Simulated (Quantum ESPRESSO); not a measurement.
Crystal: TaCuN2.

```
Ta Cu N
1.0
     1.56800    0.90529    5.81267
    -1.56800    0.90529    5.81267
     0.00000   -1.81057    5.81267
Ta Cu N
1 1 2
Cartesian
  0.0000 0.0000 8.7190
  0.0000 0.0000 0.0000
  0.0000 0.0000 15.3629
  0.0000 0.0000 2.0751
```

Base run:

* Program: Quantum ESPRESSO 7.5
* Functional: LDA
* Potentials or basis: GBRV 1.5 LDA
* Cutoff: 762 eV
* Density cutoff: 6095 eV
* k mesh: 10 × 10 × 10
* Occupations: fermi-dirac, width 0.05 eV
* Spin: no spin polarisation

Its results: band gap on the k mesh 0.94 eV, indirect (least direct gap 1.37 eV); pressure 13.0 GPa; largest force 6.358 eV/Å.

**Question.** The run is repeated on the same cell with these changes: functional from LDA to PBEsol; potentials or basis from GBRV 1.5 LDA to GBRV 1.5 PBEsol. What comes out?

**Answer.** Band gap on the k mesh 0.95 eV, indirect (least direct gap 1.38 eV); pressure 17.9 GPa; largest force 6.454 eV/Å.

Caveats: spin-orbit coupling is left out, which moves the levels of the heavy elements; the mesh misses the band edges, which the band path finds closer together; forces of over 1 eV/Å show positions far from the minimum, so gaps and moduli don't describe the material at rest; so large a pressure means that the cell lies far from this level's equilibrium, or that cutoff or potentials fall short (some runs).

Not every run made on this cell is shown here.

Wall time of the runs with 4 atoms in the input: PBEsol band structure, 6.4 min; LDA band structure, 6.4 min. They ran on 2 MPI ranks of Arm Neoverse V1. Each time covers all that its run computed. The hosts were shared, so the times are rough.
